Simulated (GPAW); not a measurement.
The system is TiSe2.

```xyz
3
Lattice="3.5360 0.0000 0.0000 -1.7680 3.0623 0.0000 0.0000 0.0000 6.0040" Properties=species:S:1:pos:R:3 pbc="T T T"
Se    1.7680    1.0208    4.4718
Se    0.0000    2.0415    1.5322
Ti    0.0000    0.0000    0.0000
```

- Program: GPAW 26.7.0
- Task: relaxation of cell and atoms
- Functional: OLYP
- Potentials or basis: PAW data sets generated in the run's folder for this functional
- Cutoff: 600 eV
- Basis: pw
- k mesh: 6 × 6 × 3
- Occupations: fermi-dirac, width 0.05 eV
- Spin: no spin polarisation

At the start: pressure 2.5 GPa; volume 21.67 Å³/atom.

Task: Where does the relaxation end?

Result: Over 14 steps the energy falls by 99.5 meV/atom and the volume is 29.95 Å³/atom (+38.2 %); space group P-3m1 (No. 164, to 0.05 Å).

Step by step:
```csv
step,energy change (eV),largest force (eV/Å),pressure (GPa),volume (Å³)
1,0.0000,0.1389,2.52,65.01
2,-0.0070,0.1731,2.22,65.33
3,-0.0738,0.5583,-1.29,70.29
4,-0.0958,0.5959,-2.02,72.35
5,-0.1570,0.4762,-2.72,78.17
6,-0.2014,0.1605,-2.02,82.88
7,-0.2174,0.0927,-1.02,84.00
8,-0.2258,0.2169,-0.28,83.09
9,-0.2378,0.3122,0.71,80.86
10,-0.2509,0.2851,1.24,79.78
11,-0.2696,0.1553,1.18,80.94
12,-0.2865,0.0304,0.53,84.46
13,-0.2956,0.0078,0.12,88.03
14,-0.2984,0.0058,0.02,89.84
```

Final structure:
```cif
data_structure
_symmetry_space_group_name_H-M 'P 1'
_symmetry_Int_Tables_number 1
_cell_length_a 3.5585
_cell_length_b 3.5585
_cell_length_c 8.1923
_cell_angle_alpha 90.000
_cell_angle_beta 90.000
_cell_angle_gamma 120.000
_cell_volume 89.84
loop_
_atom_site_label
_atom_site_type_symbol
_atom_site_fract_x
_atom_site_fract_y
_atom_site_fract_z
_atom_site_occupancy
Se1 Se 0.66667 0.33333 0.81185 1
Se2 Se 0.33333 0.66667 0.18815 1
Ti1 Ti 0.00000 0.00000 0.00000 1
```

Caveat: the real-space grid changes only in steps as the cell moves; the volume moved by over 15 % at a fixed basis, so the end points are rough; this functional lacks dispersion, which binds the layers, so the pressure and a relaxed spacing across them are unreliable, and here the layers came unbound; the volume moved by +38 % from the deposited cell, more than functionals usually miss.

Time and hardware: the OLYP cell relaxation behind this (3 atoms in its input) took 4.5 min of wall time on one thread of Intel Xeon Platinum 8488C (Sapphire Rapids). The host was shared with other jobs.
